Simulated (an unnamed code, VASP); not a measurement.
## One calculation of Ni3Ge, two programs

```
CELL_PARAMETERS angstrom
3.59957 0.00000 0.00000
0.00000 3.59957 0.00000
0.00000 0.00000 3.59957
ATOMIC_POSITIONS crystal
Ge 0.00000 0.00000 0.00000
Ni 0.50000 0.50000 0.00000
Ni 0.00000 0.50000 0.50000
Ni 0.50000 0.00000 0.50000
```

Change from the starting cell: volume scaled by 1.06.

Alike in both runs: task single point; functional PBE; k mesh 8 × 8 × 8; occupations fermi-dirac, width 0.05 eV; collinear spin, ferromagnetic start.

|  | VASP | unnamed code |
| --- | --- | --- |
| version | VASP 6.6.1 | unnamed code |
| potentials or method | VASP PAW PBE potentials, release 64 (Ge_d, Ni) | unnamed-code PAW |
| plane-wave cutoff (eV) | 520 | 420 |
| valence electrons in the cell | 44 | 68 |

VASP gave:

```
gap on the k mesh at the Fermi level (eV) : none
pressure (GPa)                            : -3.1
net moment per atom (μB)                  : 0.00
```

**Question.** Estimate the unnamed code's values.

**Answer.** gap on the k mesh at the Fermi level (eV): none; pressure (GPa): -3.3; net moment per atom (μB): 0.00.

A gap of «none» marks a metal or a gap that the smearing closes. With one functional, cell and mesh, what is left measures potentials, basis and numerics. The two sets of potentials don't hold the same shells in valence.

Caveats: the starting moments weren't kept (unnamed code).

How long it took:

|  | VASP | unnamed code |
| --- | --- | --- |
| wall time | not given | 15 s |
| run on | 1 core | 2 threads |
| processor | Intel Xeon Platinum 8488C (Sapphire Rapids) | Arm Neoverse N1 |
| launch command | `mpirun -np 1 vasp_std > vasp.out` | `dft run input.yaml --threads 2 --pin off --max-ram 5120MiB --backend cpu --events-out ev --progress --plain --runs-dir out` |

Each time is that of a single run on a host shared with other jobs, which can slow it. A time includes anything else that the run computed. The unnamed code was a development build.
